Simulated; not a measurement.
## LiAg: stiffness from a series of strains

```yaml
crystal:
  lattice:
    - [3.16800, 0.00000, 0.00000]
    - [0.00000, 3.16800, 0.00000]
    - [0.00000, 0.00000, 3.16800]
  atoms:
    - { symbol: Li, position: [0.00000, 0.00000, 0.00000] }
    - { symbol: Ag, position: [0.50000, 0.50000, 0.50000] }
```

Atom numbers follow the list: Li1, Ag2.

The cell comes from COD entry 9008815, which wasn't checked; take it as a given geometry.

All numbers below come from DFT, LDA, all-electron LAPW, scalar-relativistic.

Sampling and basis: a Γ-centred 13×13×13 k mesh, Fermi–Dirac smearing of 0.05 eV, basis error target 0.5 meV/atom, no spin polarisation.

The strain is applied along the Cartesian axes of the cell as listed (γ is the engineering shear, twice εxy = εyz = εzx). Fractional coordinates are held (clamped ions).

σ is the change of stress from the unstrained cell, whose pressure is -5.16 GPa (positive in compression); in σ tension is positive, so slopes are stress–strain coefficients at that pressure. In a metal the k mesh adds noise.

Only quantities that a quadratic follows smoothly over the whole series are listed; rougher ones are left out.

| γ | σxy (GPa) |
| --- | --- |
| -0.0200 | -0.59 |
| 0.0000 | 0.00 |
| 0.0100 | 0.27 |
| 0.0200 | 0.52 |

Task: Fit the series and read off the stiffness at zero strain.

Result: Least-squares fits y = p0 + p1 x + p2 x² to the rows give σxy (GPa): p1 = 27.8, p2 = -89. So C44 (clamped ions) = 28 GPa.

Task: One run, at γ = -0.0100, is withheld. Predict its row.

Result: The fits give -0.29; the run gave -0.29.

Run times: 5 timed runs behind this (inputs of 2 atoms) took 15 to 18 s of wall time each (median 15 s), on one thread of Arm Neoverse V2 or Intel Xeon 6975P-C (Granite Rapids). Launch command: `dft run input.yaml --threads 1 --pin off --max-ram 3072MiB --backend cpu --events-out ev --progress --plain --runs-dir out`. The hosts were shared, so the times are rough. The program was a development build.
